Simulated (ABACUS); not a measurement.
Ge:

```
Ge
1.0
     0.00000    2.82891    2.82891
     2.82891    0.00000    2.82891
     2.82891    2.82891    0.00000
Ge
2
Direct
  0.75000 0.75000 0.75000
  0.50000 0.50000 0.50000
```

Base run:

* Program: ABACUS 3.10.1
* Functional: MS2
* Potentials or basis: SG15 ONCV 1.2 PBE
* Cutoff: 1238 eV
* Density cutoff: 4952 eV
* Basis: plane waves
* k mesh: 5 × 5 × 5
* Occupations: fermi-dirac, width 0.05 eV
* Spin: no spin polarisation

Its results: band gap on the k mesh 0.72 eV, direct; pressure 39.8 GPa.

Task: The run is repeated on the same cell with these changes: functional from MS2 to M06-L. What comes out?

Result: Band gap on the k mesh none (metal or under the smearing width); pressure 2.9 GPa.

Caveats: some runs use coarse meshes; the potentials were made for another functional, which shifts forces and pressure; the pressure on the cell as given is tens of GPa (some runs); an odd mesh through Γ misses points on the zone boundary, where band edges often lie (some runs); this crystal is a semiconductor, whose small gap the functional closes, so the metal is an error of the method (some runs).

Not every run made on this cell is shown here.

Wall-clock times with 2 atoms in the input: MS2 band structure, 21 s; M06-L band structure, 22 s. They ran on 4 MPI ranks of Intel Xeon 6975P-C (Granite Rapids). Launch command of the longer: `OMP_NUM_THREADS=1 mpirun -np 4 abacus > log`. The times give a sense of scale, and aren't a controlled comparison. The hosts were shared with other jobs, which can slow a run.
